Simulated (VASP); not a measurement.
Here is a VASP 6.6.1 calculation.

INCAR

```
  PREC = Accurate
  ENCUT = 520
  EDIFF = 1E-6
  ISMEAR = 0
  SIGMA = 0.1
  LREAL = F
  LASPH = T
  NELM = 100
  ALGO = Normal
  ISIF = 2
  LWAVE = F
  LCHARG = T
  GGA = PE
  LELF = T
  LVHAR = T
  NBANDS = 56
```

KPOINTS

```
regular mesh
0
Gamma
  4 4 4
```

Contents of POSCAR:

```
Ti3Pt
1.0
    5.0257640000      0.0000000000      0.0000000000
    0.0000000000      5.0257640000      0.0000000000
    0.0000000000      0.0000000000      5.0257640000
Ti Pt
6 2
Direct
    0.0000000000      0.2500000000      0.5000000000
    0.0000000000      0.7500000000      0.5000000000
    0.2500000000      0.5000000000      0.0000000000
    0.7500000000      0.5000000000      0.0000000000
    0.5000000000      0.0000000000      0.2500000000
    0.5000000000      0.0000000000      0.7500000000
    0.5000000000      0.5000000000      0.5000000000
    0.0000000000      0.0000000000      0.0000000000
```

Potentials or basis: VASP PAW PBE potentials, release 64 (Ti_sv, Pt).

Command:

```console
$ cat potpaw_PBE.64/Ti_sv/POTCAR potpaw_PBE.64/Pt/POTCAR > POTCAR
$ mpirun -np 1 vasp_std > vasp.out
```

(1) What does it give for the band gap on the k mesh?

(2) Estimate the pressure.

Results:

(1) none (metal or under the smearing width).

(2) 1.4 GPa.

Timing: the PBE single point behind this (8 atoms in its input) needed 38 s (wall time) on one MPI rank of Intel Xeon 6975P-C (Granite Rapids). The host was shared, so the time is rough.
